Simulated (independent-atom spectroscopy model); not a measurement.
Hf₂Au: electron backscattering and penetration

Material: Hf₂Au, density 15.192 g/cm³ (from a cell in the Crystallography Open Database). Monte Carlo simulation with 6000 electron tracks, free-atom Dirac elastic cross sections and the Joy-Luo stopping power; no straggling, secondaries or channelling.

Input settings:

```yaml
task: "sem"
elements: ["Hf", "Au"]
counts: [2, 1]
density: 15.192   # g/cm^3
beam_energy: [7, 10, 25]   # keV
tilt: 60   # deg
```

Beam tilt 60° from the normal.

| beam (keV) | backscatter coefficient | mean exit energy / beam energy | depth holding 99 % of tracks (nm) | median deposition depth (nm) | radius holding 90 % of exits (nm) |
| --- | --- | --- | --- | --- | --- |
| 7 | 0.61 | 0.81 | 120 | 30 | 69 |
| 10 | 0.61 | 0.82 | 210 | 53 | 110 |
| 25 | 0.63 | 0.84 | 870 | 220 | 450 |

Run: 1.1 s of CPU time on 1 thread of Intel(R) Xeon(R) Processor @ 2.60GHz (shared host), peak memory 0.87 GiB.
